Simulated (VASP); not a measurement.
# TaN (Fm-3m) in VASP: single point with LDA+U

Aim: the single point of TaN with LDA+U.

All numbers are computed with VASP 6.6.1; they aren't measurements. Logs are shortened: lines on timing, memory, paths and dates and some standing lists are left out, and cuts for length are marked.

## (1) Starting point

Symmetry: Fm-3m, No. 225, cubic system. Conventional cell: a = 4.358 Å, b = 4.358 Å, c = 4.358 Å, α = 90.00°, β = 90.00°, γ = 90.00°. Ta (site symmetry m-3m) has 6 N at 2.18 Å as nearest neighbours. Around N (site symmetry m-3m) lie 6 Ta at 2.18 Å.

## (2) Single point, LDA+U

INCAR

```
PREC = Accurate ; ENCUT = 520
EDIFF = 1E-6 ; ISMEAR = 0
SIGMA = 0.05 ; LREAL = F
LASPH = T ; NELM = 150
ALGO = Normal ; ISIF = 2
LWAVE = F ; LCHARG = F
LMAXMIX = 4 ; LDAU = T
LDAUTYPE = 2 ; LDAUL = 2 -1
LDAUU = 7 0 ; LDAUJ = 0 0
LDAUPRINT = 1 ; GGA = CA
NBANDS = 24
```

KPOINTS

```
regular mesh
0
Gamma
  7 7 7
```

POSCAR

```
TaN
1.0
    0.0000000000      2.1790013100      2.1790013100
    4.3580026200      2.1790013100      2.1790013100
    4.3580026200      4.3580026200      0.0000000000
Ta N
2 2
Direct
    0.5000000000      0.5000000000      0.0000000000
    0.5000000000      0.5000000000      0.5000000000
    0.0000000000      0.0000000000      0.0000000000
    0.0000000000      0.0000000000      0.5000000000
```

Potentials or basis: VASP PAW LDA potentials, release 64 (Ta_pv, N).

On the command line:

```
$ cat potpaw_LDA.64/Ta_pv/POTCAR potpaw_LDA.64/N/POTCAR > POTCAR
$ mpirun -np 1 vasp_std > vasp.out
```

OUTCAR:

```text
PREC = Accurate
   ENCUT = 520
   EDIFF = 1E-6
   ISMEAR = 0
   LREAL = F
   LASPH = T
   NELM = 150
   ISIF = 2
   GGA = CA

 ion  position               nearest neighbor table
   1  0.500  0.500  0.000-   4 2.18   3 2.18   4 2.18   3 2.18   4 2.18   4 2.18   2 3.08   2 3.08
                             2 3.08   2 3.08   2 3.08   2 3.08   2 3.08   2 3.08
   2  0.500  0.500  0.500-   3 2.18   3 2.18   4 2.18   4 2.18   3 2.18   3 2.18   1 3.08   1 3.08
                             1 3.08   1 3.08   1 3.08   1 3.08   1 3.08   1 3.08
   3  0.000  0.000  0.000-   2 2.18   1 2.18   2 2.18   1 2.18   2 2.18   2 2.18
   4  0.000  0.000  0.500-   1 2.18   1 2.18   2 2.18   2 2.18   1 2.18   1 2.18

  LATTYP: Found a simple tetragonal cell.
 ALAT       =     3.0815732050
 C/A-ratio  =     1.4142135624

  Lattice vectors:

 A1 = (   0.0000000000,  -2.1790013100,   2.1790013100)
 A2 = (   0.0000000000,  -2.1790013100,  -2.1790013100)
 A3 = (   4.3580026200,   0.0000000000,   0.0000000000)

Analysis of symmetry for initial positions (statically):
=====================================================================
 Subroutine PRICEL returns following result:

  LATTYP: Found a face centered cubic cell.
 ALAT       =     4.3580026200

  Lattice vectors:

 A1 = (  -2.1790013100,   2.1790013100,  -0.0000000000)
 A2 = (  -2.1790013100,   0.0000000000,   2.1790013100)
 A3 = (   0.0000000000,   2.1790013100,   2.1790013100)

   2 primitive cells build up your supercell.

 Routine SETGRP: Setting up the symmetry group for a
 simple tetragonal supercell.

 Subroutine GETGRP returns: Found 16 space group operations
 (whereof 16 operations were pure point group operations)
 out of a pool of 16 trial point group operations.

The static configuration has the point symmetry D_4h.

Analysis of symmetry for dynamics (positions and initial velocities):
=====================================================================
 Subroutine PRICEL returns following result:

  LATTYP: Found a face centered cubic cell.
 ALAT       =     4.3580026200

  Lattice vectors:

 A1 = (  -2.1790013100,   2.1790013100,  -0.0000000000)
 A2 = (  -2.1790013100,   0.0000000000,   2.1790013100)
 A3 = (   0.0000000000,   2.1790013100,   2.1790013100)

   2 primitive cells build up your supercell.

 Routine SETGRP: Setting up the symmetry group for a
 simple tetragonal supercell.

 Subroutine GETGRP returns: Found 16 space group operations
 (whereof 16 operations were pure point group operations)
 out of a pool of 16 trial point group operations.

The dynamic configuration has the point symmetry D_4h.

 Subroutine INISYM returns: Found 16 space group operations
 (whereof 16 operations are pure point group operations),
 and found     2 'primitive' translations

----------------------------------------------------------------------------------------

                                     Primitive cell

  volume of cell :      20.6920

  direct lattice vectors                    reciprocal lattice vectors
    -2.179001310  2.179001310 -0.000000000    -0.229462918  0.229462918 -0.229462918
    -2.179001310  0.000000000  2.179001310    -0.229462918 -0.229462918  0.229462918
     0.000000000  2.179001310  2.179001310     0.229462918  0.229462918  0.229462918

  length of vectors
     3.081573205  3.081573205  3.081573205     0.397441433  0.397441433  0.397441433
[... 112 lines left out ...]
   AEXX    =    0.0000 exact exchange contribution
   IVDW    =     0    specifies the selected vdW correction
   LEPSILON=     F    determine dielectric tensor
   LRPA    =     F    only Hartree local field effects (RPA)
 non-spin polarized calculation
 Gauss-broadening in eV      SIGMA  =   0.05
  energy-cutoff  :      520.00
  volume of cell :       41.38
 maximum number of plane-waves:      1132
   NGX = 11   NGY = 19   NGZ = 23

atom =   1  type =  1  l = 2

 onsite density matrix

spin component  1

  0.2596 -0.0000  0.0000  0.0000  0.0000
 -0.0000  0.2559 -0.0000  0.0000 -0.0000
  0.0000 -0.0000  0.1938 -0.0000  0.0002
  0.0000  0.0000 -0.0000  0.2596  0.0000
  0.0000 -0.0000  0.0002  0.0000  0.1936

spin component  2

  0.2596 -0.0000  0.0000  0.0000  0.0000
 -0.0000  0.2559 -0.0000  0.0000 -0.0000
  0.0000 -0.0000  0.1938 -0.0000  0.0002
  0.0000  0.0000 -0.0000  0.2596  0.0000
  0.0000 -0.0000  0.0002  0.0000  0.1936

 occupancies and eigenvectors

  o =  0.1935  v =  0.0000  0.0000 -0.5000 -0.0000  0.8660  0.0000  0.0000  0.0000  0.0000  0.0000      0.0000  0.0000  0.0000  0.0000  0.0000  0.0000  0.0000  0.0000  0.0000  0.0000
  o =  0.1935  v =  0.0000  0.0000  0.0000  0.0000  0.0000  0.0000  0.0000 -0.5000 -0.0000  0.8660      0.0000  0.0000  0.0000  0.0000  0.0000  0.0000  0.0000  0.0000  0.0000  0.0000
  o =  0.1939  v =  0.0000 -0.0000 -0.8660 -0.0000 -0.5000  0.0000  0.0000  0.0000  0.0000  0.0000      0.0000  0.0000  0.0000  0.0000  0.0000  0.0000  0.0000  0.0000  0.0000  0.0000
  o =  0.1939  v =  0.0000  0.0000  0.0000  0.0000  0.0000  0.0000 -0.0000 -0.8660 -0.0000 -0.5000      0.0000  0.0000  0.0000  0.0000  0.0000  0.0000  0.0000  0.0000  0.0000  0.0000
  o =  0.2559  v =  0.0000  0.0000  0.0000  0.0000  0.0000  0.0000 -1.0000  0.0000  0.0000  0.0000      0.0000  0.0000  0.0000  0.0000  0.0000  0.0000  0.0000  0.0000  0.0000  0.0000
  o =  0.2559  v =  0.0000 -1.0000  0.0000  0.0000  0.0000  0.0000  0.0000  0.0000  0.0000  0.0000      0.0000  0.0000  0.0000  0.0000  0.0000  0.0000  0.0000  0.0000  0.0000  0.0000
  o =  0.2596  v =  1.0000  0.0000  0.0000  0.0000  0.0000  0.0000  0.0000  0.0000  0.0000  0.0000      0.0000  0.0000  0.0000  0.0000  0.0000  0.0000  0.0000  0.0000  0.0000  0.0000
  o =  0.2596  v =  0.0000  0.0000  0.0000  0.0000  0.0000  1.0000  0.0000  0.0000  0.0000  0.0000      0.0000  0.0000  0.0000  0.0000  0.0000  0.0000  0.0000  0.0000  0.0000  0.0000
  o =  0.2596  v =  0.0000  0.0000  0.0000  0.0000  0.0000  0.0000 -0.0000  0.0000 -1.0000  0.0000      0.0000  0.0000  0.0000  0.0000  0.0000  0.0000  0.0000  0.0000  0.0000  0.0000
  o =  0.2596  v =  0.0000 -0.0000  0.0000 -1.0000  0.0000  0.0000  0.0000  0.0000  0.0000  0.0000      0.0000  0.0000  0.0000  0.0000  0.0000  0.0000  0.0000  0.0000  0.0000  0.0000

atom =   2  type =  1  l = 2

 onsite density matrix

spin component  1

  0.2596 -0.0000 -0.0000  0.0000  0.0000
 -0.0000  0.2559  0.0000  0.0000  0.0000
 -0.0000  0.0000  0.1938 -0.0000  0.0002
  0.0000  0.0000 -0.0000  0.2596 -0.0000
  0.0000  0.0000  0.0002 -0.0000  0.1936

spin component  2

  0.2596 -0.0000 -0.0000  0.0000  0.0000
 -0.0000  0.2559  0.0000  0.0000  0.0000
 -0.0000  0.0000  0.1938 -0.0000  0.0002
  0.0000  0.0000 -0.0000  0.2596 -0.0000
  0.0000  0.0000  0.0002 -0.0000  0.1936

 occupancies and eigenvectors

  o =  0.1935  v =  0.0000 -0.0000 -0.5000  0.0000  0.8660  0.0000  0.0000  0.0000  0.0000  0.0000      0.0000  0.0000  0.0000  0.0000  0.0000  0.0000  0.0000  0.0000  0.0000  0.0000
  o =  0.1935  v =  0.0000  0.0000  0.0000  0.0000  0.0000  0.0000 -0.0000 -0.5000  0.0000  0.8660      0.0000  0.0000  0.0000  0.0000  0.0000  0.0000  0.0000  0.0000  0.0000  0.0000
  o =  0.1939  v =  0.0000 -0.0000  0.8660 -0.0000  0.5000  0.0000  0.0000  0.0000  0.0000  0.0000      0.0000  0.0000  0.0000  0.0000  0.0000  0.0000  0.0000  0.0000  0.0000  0.0000
  o =  0.1939  v =  0.0000  0.0000  0.0000  0.0000  0.0000  0.0000 -0.0000  0.8660 -0.0000  0.5000      0.0000  0.0000  0.0000  0.0000  0.0000  0.0000  0.0000  0.0000  0.0000  0.0000
  o =  0.2559  v =  0.0000 -1.0000  0.0000  0.0000 -0.0000  0.0000  0.0000  0.0000  0.0000  0.0000      0.0000  0.0000  0.0000  0.0000  0.0000  0.0000  0.0000  0.0000  0.0000  0.0000
  o =  0.2559  v =  0.0000  0.0000  0.0000  0.0000  0.0000  0.0000 -1.0000  0.0000  0.0000 -0.0000      0.0000  0.0000  0.0000  0.0000  0.0000  0.0000  0.0000  0.0000  0.0000  0.0000
  o =  0.2596  v =  0.0000  0.0000  0.0000  0.0000  0.0000  1.0000  0.0000  0.0000  0.0000  0.0000      0.0000  0.0000  0.0000  0.0000  0.0000  0.0000  0.0000  0.0000  0.0000  0.0000
  o =  0.2596  v =  1.0000  0.0000  0.0000  0.0000  0.0000  0.0000  0.0000  0.0000  0.0000  0.0000      0.0000  0.0000  0.0000  0.0000  0.0000  0.0000  0.0000  0.0000  0.0000  0.0000
  o =  0.2596  v =  0.0000 -0.0000 -0.0000 -1.0000  0.0000  0.0000  0.0000  0.0000  0.0000  0.0000      0.0000  0.0000  0.0000  0.0000  0.0000  0.0000  0.0000  0.0000  0.0000  0.0000
  o =  0.2596  v =  0.0000  0.0000  0.0000  0.0000  0.0000  0.0000 -0.0000 -0.0000 -1.0000  0.0000      0.0000  0.0000  0.0000  0.0000  0.0000  0.0000  0.0000  0.0000  0.0000  0.0000

 number of electron      32.0000003 magnetization

 Free energy of the ion-electron system (eV)
  ---------------------------------------------------
  ext. energy  EPLUGINS =         0.00000000
  ---------------------------------------------------
  free energy    TOTEN  =       -35.45843800 eV

  energy without entropy =      -35.45607294  energy(sigma->0) =      -35.45725547

 E-fermi :  10.4939     XC(G=0): -13.8318

 val. band max:       10.4640656840   @ k =  -0.2857   0.1429   0.0000
 cond. band min:      10.5201972743   @ k =   0.0000   0.0000   0.4286
 fundamental gap:      0.0561315902
 Fermi energy:        10.4939196060

 k-point     1 :       0.0000    0.0000    0.0000
  band No.  band energies     occupation
      1     -27.1686      2.00000
      2     -26.6999      2.00000
      3     -26.6999      2.00000
      4     -26.3932      2.00000
      5     -26.3932      2.00000
      6     -26.3861      2.00000
[... 637 lines left out ...]
     23      14.1942      0.00000
     24      15.2225      0.00000

 [... further k-points ...]

------------------------ aborting loop because EDIFF is reached ----------------------------------------

  FORCE on cell =-STRESS in cart. coord.  units (eV):
  Direction    XX          YY          ZZ          XY          YZ          ZX
  --------------------------------------------------------------------------------------
  -------------------------------------------------------------------------------------
  Total        5.8564799      5.8954332      5.8954332     -0.0000000      0.0000000      0.0000000
  in kB      226.7330191    228.2410920    228.2410920     -0.0000000      0.0000000      0.0000000
  external PRESSURE =     227.7384011 kB  Pullay stress =       0.0000000 kB

 VOLUME and BASIS-vectors are now :
 -----------------------------------------------------------------------------
  energy-cutoff  :      520.00
  volume of cell :       41.38
      direct lattice vectors                 reciprocal lattice vectors
     0.000000000  2.179001310  2.179001310    -0.229462918  0.229462918  0.229462918
     4.358002620  2.179001310  2.179001310     0.229462918 -0.229462918  0.229462918
     4.358002620  4.358002620  0.000000000     0.000000000  0.229462918 -0.229462918

 POSITION                                       TOTAL-FORCE (eV/Angst)
 -----------------------------------------------------------------------------------
      2.17900      2.17900      2.17900         0.000000      0.000000      0.000000
      4.35800      4.35800      2.17900         0.000000      0.000000      0.000000
      0.00000      0.00000      0.00000         0.000000     -0.000000     -0.000000
      2.17900      2.17900      0.00000        -0.000000      0.000000     -0.000000
 -----------------------------------------------------------------------------------
    total drift:                               -0.000000     -0.000000     -0.000000

  FREE ENERGIE OF THE ION-ELECTRON SYSTEM (eV)
  ---------------------------------------------------
  free  energy   TOTEN  =       -35.4584379953 eV

  energy  without entropy=      -35.4560729435  energy(sigma->0) =      -35.45725547
```

Wall time 33 s (1 thread of Intel Xeon Platinum 8559C (Emerald Rapids), shared host); peak memory 0.18 GiB.

What came out:

| Quantity | Value |
| --- | --- |
| Free energy | -35.4584 eV |
| Pressure | 22.8 GPa |
| Band gap on the k mesh | none (metal or under the smearing width) |

Levels at points of the mesh, in eV from the Fermi level:
```
           k point  band 14  band 15  band 16  band 17  band 18  band 19
(0.00, 0.00, 0.00)    -4.17    -4.17    -1.97    -1.97    -1.95     0.74
```

Eigenvalues of the final occupation matrices:
| site | spin | trace | eigenvalues |
| --- | --- | --- | --- |
| site 1 d | 1 | 1.16 | 0.19 0.19 0.26 0.26 0.26 |
| site 1 d | 2 | 1.16 | 0.19 0.19 0.26 0.26 0.26 |
| site 2 d | 1 | 1.16 | 0.19 0.19 0.26 0.26 0.26 |
| site 2 d | 2 | 1.16 | 0.19 0.19 0.26 0.26 0.26 |

Caveat: the run breaks the cell's symmetry a little; U without spin polarisation on a metal has little footing.
